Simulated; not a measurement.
Runs of the program on TaS2. Symmetry: P6_3/mmc, No. 194, hexagonal system. Conventional cell: a = 3.339 Å, b = 3.339 Å, c = 12.551 Å, α = 90.00°, β = 90.00°, γ = 120.00°. Around Ta (site symmetry -6m2) lie 6 S at 2.47 Å. S (site symmetry 3m) is surrounded by 3 Ta at 2.47 Å. The cell is a database's computed one.

| task | level | potentials or basis | k mesh | cutoff (eV) | points for each segment of the path | gap on the mesh (eV) | pressure (GPa) | largest force (eV/Å) |
| --- | --- | --- | --- | --- | --- | --- | --- | --- |
| band structure | PBEsol | built-in PAW | 9 × 9 × 3 | 420 | 14 | none | (b) | (a) |
| band structure | rPW86-PBE | built-in PAW | 9 × 9 × 3 | 420 | 14 | none | 6.0 | 0.59 |
| band structure | LDA | JTH PAW LDA | 9 × 9 × 3 | 1290 | 14 | none | -5.6 | 0.29 |
| single point | PBE | built-in PAW | 13 × 13 × 3 | 420 | - | none | (c) | 0.20 |

Alike in all rows: no spin polarisation; cell as given; smearing fermi-dirac 0.05 eV.

Question: Estimate the missing entries.

Answer: (a) 0.07; (b) -2.8; (c) 1.5.

Caveats: spin-orbit coupling is left out, which moves the levels of the heavy elements (some runs); this functional lacks dispersion, which binds the layers, so the pressure and a relaxed spacing across them are unreliable (some runs); the PAW data sets come from PBE, with cores solved anew for the run's functional, which leaves a small shift of forces and pressure (some runs).

A k mesh can miss the band edges, and the runs leave out spin-orbit coupling on Ta.

A gap of «none» marks a metal or a gap under the smearing width.

Wall time of the runs with 6 atoms in the input: PBE single point, 3.4 s; rPW86-PBE band structure, 8.3 s; PBEsol band structure, 12 s; LDA band structure, 38 s. They ran on 2 threads of AMD EPYC 7B13 (Zen 3). Launch command: `dft run input.yaml --threads 2 --pin off --max-ram 5120MiB --backend cpu --events-out ev --progress --plain --runs-dir out`. This isn't a like-for-like benchmark. The hosts were shared, and the program was a development build.
